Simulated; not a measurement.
Something may be wrong with this calculation of EuTiO3.

File input.yaml:

```yaml
crystal:
  lattice:
    - [-5.17888496, 5.17888496, 7.4420885]
    - [5.17888496, -5.17888496, 7.4420885]
    - [5.17888496, 5.17888496, -7.4420885]
  atoms:
    - { symbol: Eu, position: [0.25, 0.75, 0.5] }
    - { symbol: Eu, position: [0.75, 0.25, 0.5] }
    - { symbol: Ti, position: [0.5, 0.5, 0.0] }
    - { symbol: Ti, position: [0.0, 0.0, 0.0] }
    - { symbol: O, position: [0.29206573, 0.20793427, 0.5] }
    - { symbol: O, position: [0.70793427, 0.79206573, 0.5] }
    - { symbol: O, position: [0.79206573, 0.29206573, 0.08413146] }
    - { symbol: O, position: [0.20793427, 0.70793427, 0.91586854] }
    - { symbol: O, position: [0.25, 0.25, 0.0] }
    - { symbol: O, position: [0.75, 0.75, 0.0] }
hamiltonian:
  xc: pbesol
  pseudopotentials: { kind: paw }
magnetization:
  spin_polarized: true
  initial_magnetization: 0.0
  spin_locking: { lock_magnetization: hard }
kpoints:
  mp_grid: { grid: [6, 6, 6] }
scf:
  occupations: { method: fermi_dirac, width: 0.05 }
  max_iter: 75
output:
  forces: true
  stress: true
  eigenvalues: true
```

Potentials or basis: built-in PAW.

Command:

```bash
$ dft run input.yaml --threads 4 --pin off --max-ram 11264MiB --backend cpu --events-out ev --progress --plain --runs-dir out
```

Output:

```text
Warning: output.stress: scf.convergence.dr2_threshold = 1e-7 eV (the SCF's general default) is looser than the 1e-9 eV advised for a printed stress (1e-10 eV for each atom of the cell: 10). What an SCF threshold leaves in a stress goes as its square root, and in the free energy as the threshold itself, and one threshold admits the most on a small cell: of the crystals measured, under no hybrid functional and no lock of the moments, on runs that ended without the residual-converged pass, on stresses that held no estimate of that error, the worst erred by over 100 MPa in a component at 1e-7 eV an atom and by under 5 at 1e-10. Set scf.convergence.dr2_threshold to 1e-9 eV or tighter. The threshold is an SCF's pass mark: one that does not reach it within its budget of iterations ends unconverged, or closes short of it on a stop that the run arms, and scf.convergence.dr2_threshold's page says what that costs each kind of run
Warning: RAYON_NUM_THREADS=4 ignored (pool sized by the plan → 4); use --threads N
band count auto-derived: 60, from the close of a first SCF at 57 (N_el = 94.0; filled up to band 47; 57 by the electrons, moments and atoms)
Engine: dft, aarch64-unknown-linux-gnu
Pseudopotentials: kind: paw
[... 27 lines left out ...]
SCF iter   3: F=—  HF=-25643.198761 eV  |F-HF|=—  |Δ(HF+E_count)|=    4.54e2  Δρ=6.93e-2 (↑6.93e-2 ↓6.93e-2)  dr2=2.59e2  dr2_m=0.00e0  M=0.000 μB ∫|m|=0.000 μB  β_m=0.14  ethr=3.10e-3  ⟨swp⟩=15.1  Hψ=23247  notcnv=1  defer=6
SCF iter   4: F=—  HF=-25638.067336 eV  |F-HF|=—  |Δ(HF+E_count)|=    5.13e0  Δρ=2.01e-1 (↑2.01e-1 ↓2.01e-1)  dr2=1.59e3  dr2_m=0.00e0  M=0.000 μB ∫|m|=0.000 μB  β_m=0.12  ethr=3.10e-3  ⟨swp⟩=7.7  Hψ=4496  notcnv=0  defer=24  recentre
SCF iter   5: F=—  HF=-25628.815541 eV  |F-HF|=—  |Δ(HF+E_count)|=    9.25e0  Δρ=1.90e-1 (↑1.90e-1 ↓1.90e-1)  dr2=1.47e3  dr2_m=0.00e0  M=0.000 μB ∫|m|=0.000 μB  β_m=0.16  ethr=3.10e-3  ⟨swp⟩=7.3  Hψ=5026  notcnv=0  defer=14
SCF iter   6: F=—  HF=-25602.922149 eV  |F-HF|=—  |Δ(HF+E_count)|=    2.59e1  Δρ=4.63e-2 (↑4.63e-2 ↓4.63e-2)  dr2=1.50e2  dr2_m=0.00e0  M=0.000 μB ∫|m|=0.000 μB  β_m=0.19  ethr=3.10e-3  ⟨swp⟩=5.5  Hψ=5506  notcnv=0  defer=3
SCF iter   7: F=—  HF=-25598.768562 eV  |F-HF|=—  |Δ(HF+E_count)|=    4.15e0  Δρ=1.29e-1 (↑1.29e-1 ↓1.29e-1)  dr2=1.11e3  dr2_m=0.00e0  M=0.000 μB ∫|m|=0.000 μB  β_m=0.14  ethr=3.10e-3  ⟨swp⟩=20.0  Hψ=23637  notcnv=0  defer=27  recentre
Error: SIGTERM received: cancelled by the caller after 7 completed SCF iterations
```

Task: What happened, and what is wrong with the input?

Result: The run was cut off at its time limit. The input holds a flaw that was put in on purpose: a lattice typed in bohr.

Run time: the PBEsol single point behind this (10 atoms in its input) was stopped at its time limit after 50 s of wall time on 4 threads of Arm Neoverse V1, with a peak memory of 2.5 GiB. The host was shared, so the time is rough. The program was a development build.
